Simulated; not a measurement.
Crystal: NiPt.

```xyz
2
Lattice="1.3536 0.7815 4.2296 -1.3536 0.7815 4.2296 0.0000 -1.5630 4.2296" Properties=species:S:1:pos:R:3 pbc="T T T"
Pt    0.0000    0.0000    6.3445
Ni    0.0000    0.0000    0.0000
```

The cell comes from a database or a generator and needn't be the stable form of this composition.

Base run:

```yaml
Program: an electronic-structure code
Functional: PBEsol
Potentials_or_basis: all-electron LAPW, scalar-relativistic
Cutoff: 289 eV (chosen from the basis error)
Basis_error_allowed: 0.001 eV/atom
k_mesh: 11 × 11 × 11
Occupations: fermi-dirac, width 0.05 eV
Spin: collinear spin, ferromagnetic start
Starting_moments: "[0.0, 1.0] μB"
```

Its results: band gap on the k mesh none (metal or under the smearing width); pressure -7.2 GPa; net moment 1.03 μB per cell; site moments Pt +0.25; Ni +0.82 μB.

Problem. The run is repeated on the same cell with these changes: hubbard terms from none to Ni d U = 2 eV, Pt d U = 2 eV. What comes out?

Solution. Band gap on the k mesh none (metal or under the smearing width); pressure -4.2 GPa; net moment 1.08 μB per cell; site moments Pt +0.19; Ni +0.94 μB.

Caveats: the magnetic state may not be the lowest (some runs); U is the effective U less J, on atomic orbitals that reach past the spheres (some runs); the U is typed as a test and isn't derived for this compound (some runs).

Timing: of two timed runs behind this (inputs of 2 atoms), the shorter took 78 s of wall time and the longer 2.6 min, on 2 threads of Arm Neoverse V1. Launch command: `dft run input.yaml --threads 2 --pin off --max-ram 6144MiB --backend cpu --events-out ev --progress --plain --runs-dir out`. The hosts were shared, and the program was a development build.
